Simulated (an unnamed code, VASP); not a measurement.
# AlCu: VASP beside the unnamed code

```
CELL_PARAMETERS angstrom
2.96675 0.00000 0.00000
0.00000 2.96675 0.00000
0.00000 0.00000 2.96675
ATOMIC_POSITIONS crystal
Al 0.00000 0.00000 0.00000
Cu 0.50000 0.50000 0.50000
```

Alike in both runs: task single point; functional PBEsol; k mesh 14 × 14 × 14; occupations gaussian, width 0.1 eV; no spin polarisation.

|  | VASP | unnamed code |
| --- | --- | --- |
| version | VASP 6.6.1 | unnamed code |
| potentials or method | VASP PAW PBE potentials, release 64 (Al, Cu) | scalar-relativistic, plane waves, PAW |
| plane-wave cutoff (eV) | 520 | 420 |
| valence electrons in the cell | 14 | 22 |

VASP gave:

* gap on the k mesh at the Fermi level (eV): none
* pressure (GPa): -0.6

Q: Which values does the unnamed code return?

A: gap on the k mesh at the Fermi level (eV): none; pressure (GPa): -1.4.

A gap of «none» marks a metal or a gap that the smearing closes. The two sets of potentials don't hold the same shells in valence.

Caveats: the PAW data sets were made with another functional, which shifts forces and pressure a little (VASP).
